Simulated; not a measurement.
The system is YSb.

```xyz
2
Lattice="0.0000 3.0950 3.0950 3.0950 0.0000 3.0950 3.0950 3.0950 0.0000" Properties=species:S:1:pos:R:3 pbc="T T T"
Sb    0.0000    0.0000    0.0000
Y     3.0950    3.0950    3.0950
```

- Program: an electronic-structure code
- Task: relaxation of cell and atoms
- Functional: PBE
- Dispersion: D3(BJ)
- Potentials or basis: built-in PAW
- Cutoff: 420 eV (not typed: the program's choice for these potentials)
- k mesh: 8 × 8 × 8
- Occupations: fermi-dirac, width 0.05 eV
- Spin: no spin polarisation

At the start: volume 29.65 Å³/atom.

How do energy, volume and symmetry change on relaxing?

It ends after 5 steps and the volume is 28.73 Å³/atom (-3.1 %); space group Fm-3m (No. 225, to 0.05 Å).

The path:
| step | energy change (eV) | largest force (eV/Å) | volume (Å³) |
| --- | --- | --- | --- |
| 1 | 0.0000 | 0.0000 | 59.29 |
| 2 | -0.0046 | 0.0000 | 56.09 |
| 3 | -0.0114 | 0.0000 | 57.53 |
| 4 | -0.0115 | 0.0000 | 57.47 |
| 5 | -0.0112 | 0.0000 | 57.47 |

Final structure:
```cif
data_structure
_symmetry_space_group_name_H-M 'P 1'
_symmetry_Int_Tables_number 1
_cell_length_a 4.3316
_cell_length_b 4.3316
_cell_length_c 4.3316
_cell_angle_alpha 60.000
_cell_angle_beta 60.000
_cell_angle_gamma 60.000
_cell_volume 57.47
loop_
_atom_site_label
_atom_site_type_symbol
_atom_site_fract_x
_atom_site_fract_y
_atom_site_fract_z
_atom_site_occupancy
Sb1 Sb 0.00000 0.00000 0.00000 1
Y1 Y 0.50000 0.50000 0.50000 1
```

Caveat: the plane-wave basis is chosen anew once the cell has moved, so the energies of steps on either side of that aren't comparable; pairwise dispersion overbinds metals, which lowers pressure and volume.

Time and hardware: the PBE+D3(BJ) cell relaxation behind this (2 atoms in its input) needed 3.9 s on 2 threads of Arm Neoverse V2, with a peak memory of 0.35 GiB. The command was `dft run input.yaml --threads 2 --pin off --max-ram 5632MiB --backend cpu --events-out ev --progress --plain --runs-dir out`. The host was shared, so the time is rough. The program was a development build.
